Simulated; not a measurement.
Zn2SeS:

```
Se Zn S
1.0
     1.95375    1.12800    6.38365
    -1.95375    1.12800    6.38365
     0.00000   -2.25600    6.38365
Se Zn S
1 2 1
Direct
  0.62453 0.62453 0.62453
  0.49638 0.49638 0.49638
  0.00374 0.00374 0.00374
  0.12535 0.12535 0.12535
```

The cell comes from a database or a generator and needn't be the stable form of this composition.

| Property | Result |
| --- | --- |
| Program | unnamed code |
| Task | single point |
| Functional | PBE |
| Potentials or basis | built-in PAW |
| Cutoff | 420 eV (not typed: the program's choice for these potentials) |
| k mesh | 8 × 8 × 8 |
| Occupations | fermi-dirac, width 0.05 eV |
| Spin | no spin polarisation |

On this cell: pressure 2.3 GPa; largest force 0.040 eV/Å; band gap on the k mesh 1.49 eV, direct.

The same run follows on a disturbed copy (atoms moved at random, drawn with an rms of 0.05 Å):

```
Se Zn S
1.0
     1.95375    1.12800    6.38365
    -1.95375    1.12800    6.38365
     0.00000   -2.25600    6.38365
Se Zn S
1 2 1
Direct
  0.63373 0.62312 0.62280
  0.49118 0.49425 0.49090
  0.00647 0.00250 0.00627
  0.11868 0.11489 0.13353
```

Task: What does the disturbed cell give?

Result: The energy moves by +18.2 meV/atom; pressure 2.7 GPa; largest force 0.782 eV/Å; band gap on the k mesh 1.31 eV, direct.

Forces on the atoms (eV/Å):
```
Se  -0.094 -0.146 -0.695
Zn   0.086 -0.205  0.528
Zn   0.079  0.112 -0.574
S   -0.071  0.238  0.741
```

Stress tensor (GPa, compression positive):
```
 2.66 -0.26  0.17
-0.26  2.46 -0.06
 0.17 -0.06  3.03
```

A k mesh can miss the band edges.

Timing: of two timed runs behind this (PBE single point; inputs of 4 atoms), the shorter took 7.9 s of wall time and the longer 31 s, on 2 threads of Arm Neoverse V1. Launch command: `dft run input.yaml --threads 2 --pin off --max-ram 5120MiB --backend cpu --events-out ev --progress --plain --runs-dir out`. The hosts were shared, and the program was a development build.
